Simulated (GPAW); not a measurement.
# SrC2 (R-3m) in GPAW: single point with PBE

Aim: the single point of SrC2 with PBE.

Everything below comes from runs of GPAW 26.7.0. Logs are shortened: lines on timing, memory, paths and dates and some standing lists are left out, and cuts for length are marked. The log counts tension as positive stress, the text compression.

### Step 1. The structure

It takes space group R-3m (No. 166, trigonal). The conventional cell has a = 5.035 Å, b = 5.035 Å, c = 6.920 Å, α = 90.00°, β = 90.00°, γ = 120.00°. Sr (site symmetry -3m) is surrounded by 8 C at 2.83 to 2.95 Å. Around C (site symmetry 3m) lie 1 C at 1.27 Å.

The cell comes from a database or a generator and needn't be the stable form of this composition.

### Step 2. Single point, PBE

The input, run.py:

```python
from ase.io import read
from gpaw import PW
from gpaw.dft import DFT

atoms = read('POSCAR')

dft = DFT(atoms,
          mode=PW(800),
          xc='PBE',
          kpts={'size': (7, 7, 7), 'gamma': True},
          occupations={'name': 'fermi-dirac', 'width': 0.05},
          nbands=19,
          convergence={'density': 1e-05, 'energy': 1e-05},
          maxiter=150,
          txt='gpaw.txt')
print(f'Energy: {dft.calculate_energy():.6f} eV')
print('Forces (eV/A):')
print(dft.calculate_forces().round(4))
print('Stress (eV/A^3):', dft.calculate_stress().round(6))
dft.write_gpw_file('gs.gpw')
```

The input, POSCAR:

```
SrC2
1.0
    2.5173255999      1.4533786128      2.3066623887
   -2.5173255999      1.4533786128      2.3066623887
    0.0000000000     -2.9067572255      2.3066623887
Sr C
1 2
Direct
    0.0000000000      0.0000000000      0.0000000000
    0.4084420000      0.4084420000      0.4084420000
    0.5915580000      0.5915580000      0.5915580000
```

Potentials or basis: GPAW PAW data sets (gpaw-data 1.2.1), pw.

Launch:

```sh
OMP_NUM_THREADS=1 python run.py
```

gpaw.txt:

```text
Diagonalizing LCAO Hamiltonian
Converting LCAO to pw mode

       C

       C

       Sr

Atoms  # Å, Bohr magnetons
|   | symbol |         x |        y |        z |    initial magnetic moments |
|---|--------|-----------|----------|----------|-----------------------------|
| 0 |     Sr |  0.000000 | 0.000000 | 0.000000 | ( 0.0000,  0.0000,  0.0000) |
| 1 |      C |  0.000000 | 0.000000 | 2.826413 | ( 0.0000,  0.0000,  0.0000) |
| 2 |      C | -0.000000 | 0.000000 | 4.093574 | ( 0.0000,  0.0000,  0.0000) |

Unit cell  # Å
| periodic |         x |         y |        z |  lengths |    angles |
|----------|-----------|-----------|----------|----------|-----------|
|      yes |  2.517326 |  1.453379 | 2.306662 | 3.710785 | 85.434483 |
|      yes | -2.517326 |  1.453379 | 2.306662 | 3.710785 | 85.434483 |
|      yes |  0.000000 | -2.906757 | 2.306662 | 3.710785 | 85.434483 |

Number of symmetries: 12
Symmetry operations  # r_c * U_cc + t_c -> r_c
|    | kind |            matrix            |
|----|------|------------------------------|
|  0 |  E   |  1, 0, 0,  0, 1, 0,  0, 0, 1 |
|  1 |  σ   |  1, 0, 0,  0, 0, 1,  0, 1, 0 |
|  2 |  σ   |  0, 1, 0,  1, 0, 0,  0, 0, 1 |
|  3 |  C3  |  0, 1, 0,  0, 0, 1,  1, 0, 0 |
|  4 |  C3  |  0, 0, 1,  1, 0, 0,  0, 1, 0 |
|  5 |  σ   |  0, 0, 1,  0, 1, 0,  1, 0, 0 |
|  6 |  C2  |  0, 0,-1,  0,-1, 0, -1, 0, 0 |
|  7 |  S6  |  0, 0,-1, -1, 0, 0,  0,-1, 0 |
|  8 |  S6  |  0,-1, 0,  0, 0,-1, -1, 0, 0 |
|  9 |  C2  |  0,-1, 0, -1, 0, 0,  0, 0,-1 |
| 10 |  C2  | -1, 0, 0,  0, 0,-1,  0,-1, 0 |
| 11 |  i   | -1, 0, 0,  0,-1, 0,  0, 0,-1 |

BZ-sampling:
  Number of BZ points: 343
  Number of IBZ points: 44

  Monkhorst-Pack size: [7, 7, 7]
  Monkhorst-Pack shift: [0, 0, 0]

K-points  # in reciprocal-cell coordinates
|     |                                coordinates |     weight |
|-----|--------------------------------------------|------------|
|   0 | (  0.00000000,   0.00000000,   0.00000000) | 0.00291545 |
|   1 | (  0.14285714,   0.00000000,  -0.14285714) | 0.01749271 |
|   2 | (  0.14285714,   0.00000000,   0.00000000) | 0.01749271 |
|   3 | (  0.14285714,   0.14285714,  -0.14285714) | 0.01749271 |
|   4 | (  0.14285714,   0.14285714,   0.00000000) | 0.01749271 |
|   5 | (  0.14285714,   0.14285714,   0.14285714) | 0.00583090 |
|   6 | (  0.28571429,  -0.14285714,  -0.14285714) | 0.01749271 |
|   7 | (  0.28571429,   0.00000000,  -0.28571429) | 0.01749271 |
|   8 | (  0.28571429,   0.00000000,  -0.14285714) | 0.03498542 |
|   9 | (  0.28571429,   0.00000000,   0.00000000) | 0.01749271 |
| ... |                                            |            |
|  43 | (  0.42857143,   0.42857143,   0.42857143) | 0.00583090 |

Plane wave coefficients: 2639
Cutoff: 800.0 eV

Spin-components: 1 (collinear spins)
Bands:           19
Projectors:      15
Spin-degeneracy: 2
Datatype:        complex128

Parallelization:
  kpt:    1
  domain: 1
  band:   1

Density:
  Valence electrons: 18.0
  Components: 1
  Grid points: [25 25 25]
  Charge: 0.0  # |e|

Potential:
  Grid points: [25 25 25]

species:
  Sr:
    name:    Strontium
    Z:       38.0
    valence: 10
    core:    28
    charge:  0.0  # [|e|]
    compensation charges:
      type: gauss
      rc: 0.40  # [Å]
      lmax: 2
    cutoffs:
      filter: 2.39  # [Å]
      core: 1.85  # [Å]
    projectors
    | kind |    occ | energy [eV] | rcut [Å] |
    |------|--------|-------------|----------|
    |   4s |  2.000 |     -40.883 |    1.291 |
    |   5s |  2.000 |      -3.525 |    1.291 |
    |   4p |  6.000 |     -22.826 |    1.291 |
    |    p |        |       4.386 |    1.291 |
    |    d |        |       0.000 |    1.254 |

    Using partial waves for Sr as LCAO basis

  C:
    name:    Carbon
    Z:       6.0
    valence: 4
    core:    2
    charge:  0.0  # [|e|]
    compensation charges:
      type: gauss
      rc: 0.20  # [Å]
      lmax: 2
    cutoffs:
      filter: 1.14  # [Å]
      core: 1.14  # [Å]
    projectors
    | kind |    occ | energy [eV] | rcut [Å] |
    |------|--------|-------------|----------|
    |   2s |  2.000 |     -13.751 |    0.635 |
    |   2p |  2.000 |      -5.284 |    0.635 |
    |    s |        |      13.461 |    0.635 |
    |    p |        |      21.927 |    0.635 |
    |    d |        |       0.000 |    0.635 |

    Using partial waves for C as LCAO basis

Reference energy: -88552.026239  # eV

eigensolver:
  PPCG
  Converge bands: occupied
  niter=2

density mixing:
  MSR1-Mixer
  Pratt-step length: 0.05
  Maximum mixing coefficient: 0.75
  Old densities: 10
  SVD Regularization: 0.005
  Good broyden scale: 1.0
  Trust region scale: 1.0
  Backstep threshold: 4.0
  History deletion threshold: 6.0
  Fourier metric: weight=20.0, sigma=0.015

occupation numbers:
  Fermi-Dirac:
    width: 0.0500  # eV

poisson solver:
  ecut: 6400.0  # eV

xc functional:
  name: PBE with 2 nearest neighbor stencil

convergence criteria:
- Maximum integral of absolute [dens]ity change: 1e-05 electrons / valence electron
- Maximum [total energy] change in last 3 cyles: 1e-05 eV / valence electron
- Maximum integral of absolute [eigenst]ate change: 4e-08 eV^2 / valence electron
maximum number of iterations: 150

SCF iterations
|iter     | |      energy | eigst |  dens |
|---------|-|-------------|-------|-------|
|iter:   1| |  -21.911505 | +0.21 |       |
|iter:   2| |  -21.431335 | -1.90 | -0.90 |
|iter:   3| |  -19.642483 | -1.03 | -0.94 |
|iter:   4| |  -19.638824 | -2.89 | -1.59 |
|iter:   5| |  -19.641806 | -3.45 | -1.93 |
|iter:   6| |  -19.641911 | -4.97 | -2.82 |
|iter:   7| |  -19.641931c| -5.95 | -3.36 |
|iter:   8| |  -19.641931c| -7.78c| -4.32 |
|iter:   9| |  -19.641931c| -7.70c| -4.86 |
|iter:  10| |  -19.641931c| -8.74c| -5.70c|
SCF steps: 10
Energy contributions relative to reference atoms: (reference = -88552.026239)

Energy contributions:
  Kinetic:          16.726328
  Coulomb:         -15.372956
  Zero:             -0.192342
  External:          0.000000
  Xc:              -20.802961
  Entropy:          -0.000000
  Spinorbit:         0.000000
  ----------------------------
  Free energy:     -19.641931
  Extrapolated:    -19.641931

Forces  # eV/Ang
|        x |        y |        z |
|----------|----------|----------|
|  0.00000 | -0.00000 |  0.00000 |  # Sr   0
|  0.00000 |  0.00000 |  0.11742 |  # C    1
| -0.00000 | -0.00000 | -0.11742 |  # C    2

Stress tensor  # eV/Ang^3
|         x |         y |         z |
|-----------|-----------|-----------|
|  0.001319 | -0.000000 | -0.000000 |
| -0.000000 |  0.001319 | -0.000000 |
|  0.000000 | -0.000000 |  0.002265 |

Writing to gs.gpw (mode='')

  __  _  _
 | _ |_)|_||  |
 |__||  | ||/\| - 26.7.0

Input parameters:
  mode=PW(ecut=800.0),
  convergence={'density': 1e-05, 'energy': 1e-05},
  kpts=MonkhorstPack(size=(7, 7, 7), gamma=True),
  maxiter=150,
  nbands=19,
  occupations=Occupations(name='fermi-dirac', width=0.05),
  xc=XC(name='PBE')
# Writing to gs.gpw (mode='')
```

stdout:

```text
Energy: -19.641931 eV
Forces (eV/A):
[[ 0.     -0.      0.    ]
 [ 0.      0.      0.1174]
 [-0.     -0.     -0.1174]]
Stress (eV/A^3): [ 0.001319  0.001319  0.002265 -0.       -0.       -0.      ]
```

Wall time 31 s (1 thread of Arm Neoverse V1, shared host); peak memory 0.2 GiB.

What came out:

```yaml
Free_energy: -19.6419 eV
Pressure: -0.3 GPa
Largest_force: 0.117 eV/Å
Band_gap_on_the_k_mesh: 1.85 eV, indirect (least direct gap 2.58 eV)
```

Forces on the atoms (eV/Å):
```
Sr   0.000  0.000  0.000
C    0.000  0.000  0.117
C    0.000  0.000 -0.117
```

Levels at points of the mesh, in eV from the valence-band top:
| k point | band 7 | band 8 | band 9 | band 10 | band 11 | band 12 |
| --- | --- | --- | --- | --- | --- | --- |
| (0.00, 0.00, 0.00) | -2.40 | -0.73 | -0.73 | 1.85 | 1.85 | 6.26 |

Caveat: an odd mesh through Γ misses points on the zone boundary, where band edges often lie.

### Step 3. For comparison

An earlier run on the cell as given: functional PBE; potentials or basis GPAW PAW data sets (gpaw-data 1.2.1); cutoff 800 eV; basis pw; k mesh 7 × 7 × 7; occupations fermi-dirac, width 0.05 eV; no spin polarisation.

* Pressure: -0.3 GPa
* Largest force: 0.117 eV/Å
* Band gap on the k mesh: 1.85 eV, indirect (least direct gap 2.58 eV)
